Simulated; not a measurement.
The following input was run with an electronic-structure code.

```yaml
crystal:
  lattice:
    - [3.618, 0.0, 0.0]
    - [0.0, 6.492, 0.0]
    - [0.0, 0.0, 4.973]
  atoms:
    - { symbol: Ti, position: [0.0, 0.5, 0.0] }
    - { symbol: Ti, position: [0.5, 0.5, 0.5] }
    - { symbol: Ti, position: [0.5, 0.0, 0.5] }
    - { symbol: Ti, position: [0.0, 0.0, 0.0] }
    - { symbol: Si, position: [0.0, 0.766, 0.625] }
    - { symbol: Si, position: [0.0, 0.234, 0.625] }
    - { symbol: Si, position: [0.5, 0.288, 0.078] }
    - { symbol: Si, position: [0.5, 0.712, 0.078] }
basis:
  ecutwfc: 420
kpoints:
  mp_grid: { grid: [10, 6, 8] }
hamiltonian:
  xc: pbe
scf:
  occupations: { method: gaussian, width: 0.1 }
output:
  forces: true
  stress: true
  eigenvalues: true
  populations: true
```

Command:
```bash
dft run input.yaml --threads 2 --pin off --max-ram 5120MiB --backend cpu --events-out ev --progress --plain --runs-dir out
```

Method: DFT PBE, scalar-relativistic, plane waves, PAW.

From the run's log, abridged:

```
Pseudopotentials: kind: paw
Pseudopotential: Ti, paw, valence charge 12, recommended cutoff 420 eV (normal)
Pseudopotential: Si, paw, valence charge 4, recommended cutoff 420 eV (normal)
Functional definition: PBE
Crystal: 8 atoms, lattice volume = 116.806 Å³
Basis set: ecut = 420 eV, 2281 PW (Γ), exchange–correlation on 50×90×72 points (8 copies of the dense FFT grid, shifted against one another)
Bands: 40, of which v1, the nominal top of the filled ones, is band 32 counted from 1 (31 counted from 0)
Symmetry: 4 space group operations
Space group: Pmm2 (ITA 25), of the structure as read, at distance tolerance 4.9e-5 Å
k-points: 120 of 480 (time reversal used)
Initial density: superposition of atomic densities (neutral atoms: chi_scale 0, normalization atom), corrected by the library's trained network
Initial wavefunctions: pseudopotential atomic-orbital guess
Functional: x = pbe(κ = 0.804, μ = 0.21951497), c = pbe(β = 0.06672455)
SCF iter   1: F=—  HF=-12542.762482 eV  |F-HF|=—  |Δ(HF+E_count)|=         —  Δρ=5.99e-3  dr2=5.08e-2  ethr=1.77e-3  ⟨swp⟩=5.6  Hψ=19970  notcnv=0
SCF iter   2: F=—  HF=-12542.759196 eV  |F-HF|=—  |Δ(HF+E_count)|=   3.29e-3  Δρ=3.34e-3  dr2=1.47e-2  ethr=7.94e-5  ⟨swp⟩=1.0  Hψ=5764  notcnv=0
SCF iter   3: F=—  HF=-12542.758028 eV  |F-HF|=—  |Δ(HF+E_count)|=   1.17e-3  Δρ=5.41e-4  dr2=3.97e-4  ethr=2.29e-5  ⟨swp⟩=2.0  Hψ=5838  notcnv=0
SCF iter   4: F=—  HF=-12542.757966 eV  |F-HF|=—  |Δ(HF+E_count)|=   6.20e-5  Δρ=1.23e-4  dr2=1.83e-5  ethr=6.20e-7  ⟨swp⟩=2.0  Hψ=6389  notcnv=0
SCF iter   5: F=—  HF=-12542.757867 eV  |F-HF|=—  |Δ(HF+E_count)|=   9.95e-5  Δρ=4.74e-5  dr2=2.67e-6  ethr=2.86e-8  ⟨swp⟩=2.0  Hψ=7985  notcnv=0
SCF iter   6: F=—  HF=-12542.757866 eV  |F-HF|=—  |Δ(HF+E_count)|=   3.76e-7  Δρ=1.66e-5  dr2=2.96e-7  ethr=4.17e-9  ⟨swp⟩=2.0  Hψ=8017  notcnv=0
SCF iter   7: F=-12542.757866 eV  HF=-12542.757866 eV  |F-HF|=2.19e-9  |Δ(HF+E_count)|=   3.62e-8  Δρ=3.02e-6  dr2=1.06e-8  ethr=1.56e-10  ⟨swp⟩=8.9  Hψ=18802  notcnv=0
SCF 1 converged in 7 iterations: F = -12542.757866 eV  dr2 = 1.06e-8
SCF converged after 7 iterations
Free energy (F): -12542.757866 eV
Harris-Foulkes:  -12542.757866 eV  (|F-HF|=2.19e-9)
Internal energy: -12542.726779 eV  (E = F + TS)
E sigma→0 (E₀):  -12542.742323 eV
Entropy (-TS):   -0.031087 eV (-3.886 meV/atom)
Fermi energy:    12.870551 eV
--- Per-component energies (eV) ---
  E_band       = -524.286930
  E_kinetic    = 1278.948556
  E_local      = -3804.806550  (includes V_loc(G=0)·N_el)
  E_nonlocal   = 141.110996
  E_hartree    = 1624.690201
  E_xc         = -622.790910
  E_vxc        = -690.939092  (∫ρ·V_xc dr)
  E_paw        = -6244.527065  (= ΣΔE_a)
  E_vpaw       = -697.979234  (= ΣTr[D̂ρ^β])
  E_aug_tail   = 0.000543  (compensation charges beyond the density's cutoff)
  E_ewald      = -4915.352550
  E_smearing   = -0.031087  (= −TS)
--- Forces (eV/Å), atoms counted from 1 ---
  atom   1  Ti     0.00000000     0.00000000    -0.38176760
  atom   2  Ti     0.00000000     0.00000000     1.83223221
  atom   3  Ti     0.00000000     0.00000000    -0.74406498
  atom   4  Ti     0.00000000     0.00000000     2.60889214
  atom   5  Si     0.00000000    -1.38912177    -1.25680127
  atom   6  Si     0.00000000     1.38912177    -1.25680127
  atom   7  Si     0.00000000    -3.45884858    -0.40086944
  atom   8  Si     0.00000000     3.45884858    -0.40086944
--- Stress (GPa, compression-positive) ---
       18.811809       0.000000       0.000000
        0.000000      29.077042       0.000000
        0.000000       0.000000       4.792212
  P = ⅓ Tr σ = 17.5604 GPa (175.604 kbar)
--- Band table (eV; the first three rows and the last of 120) ---
  k-point 0: bands = ["-43.5954", "-43.5119", "-43.4430", "-43.0878", "-20.0050", "-19.9827", "-19.9056", "-19.8994", "-19.8440", "-19.8313", "-19.7184", "-19.7053", "-19.6795", "-19.5515", "-19.4403", "-19.4345", "1.8311", "4.4609", "5.3068", "7.4517", "7.5861", "8.4816", "8.8867", "9.9664", "10.0385", "11.3947", "11.6749", "11.6841", "12.2526", "12.3300", "12.6978", "12.9583", "13.4720", "13.8321", "14.0236", "14.3297", "14.5506", "14.6517", "14.8449", "15.5304"]
  k-point 1: bands = ["-43.5952", "-43.5108", "-43.4440", "-43.0880", "-19.9984", "-19.9737", "-19.9038", "-19.8980", "-19.8394", "-19.8319", "-19.7231", "-19.7163", "-19.6799", "-19.5534", "-19.4465", "-19.4348", "1.9203", "4.5101", "5.1470", "7.2840", "7.3127", "8.7080", "8.9913", "10.0952", "10.3830", "11.4355", "11.7049", "11.7872", "12.2192", "12.2848", "12.7152", "13.0104", "13.2022", "13.8493", "14.0170", "14.1441", "14.3651", "14.4961", "14.6157", "15.7935"]
  k-point 2: bands = ["-43.5949", "-43.5081", "-43.4468", "-43.0884", "-19.9828", "-19.9466", "-19.8994", "-19.8945", "-19.8336", "-19.8263", "-19.7472", "-19.7366", "-19.6809", "-19.5580", "-19.4618", "-19.4356", "2.1787", "4.6522", "4.6819", "6.7150", "7.3071", "8.7110", "9.5392", "10.2578", "11.2779", "11.4972", "11.7819", "11.9288", "12.0114", "12.3562", "12.6976", "12.7691", "13.1807", "13.6801", "13.9105", "13.9448", "13.9547", "14.0691", "14.5161", "15.2127"]
  k-point 119: bands = ["-43.5913", "-43.5010", "-43.4483", "-43.0852", "-20.0054", "-19.9732", "-19.9714", "-19.9498", "-19.8514", "-19.8131", "-19.7167", "-19.7139", "-19.7072", "-19.5881", "-19.4468", "-19.4455", "4.9547", "5.2856", "5.5659", "5.6212", "7.8285", "8.1330", "8.2616", "8.3932", "10.3605", "10.4225", "11.0077", "11.4911", "11.8779", "12.4033", "12.4175", "12.5022", "13.3389", "13.5267", "13.8090", "14.1086", "14.2692", "14.6993", "14.8880", "15.0034"]
--- Löwdin populations: 8 sites ---
  site symbol q [e]
     0     Ti     11.7375
     1     Ti     11.5241
     2     Ti     11.5543
     3     Ti     11.5727
     4     Si      4.3070
     5     Si      4.3070
     6     Si      4.2224
     7     Si      4.2224
  spilling = 0.008633 (of n_electrons = 64.000000)
```

The run converged.

It took 9.7 s on 2 threads of AMD EPYC 9R45 96-Core Processor (Zen 5), with other jobs on the host, peak memory 0.72 GiB.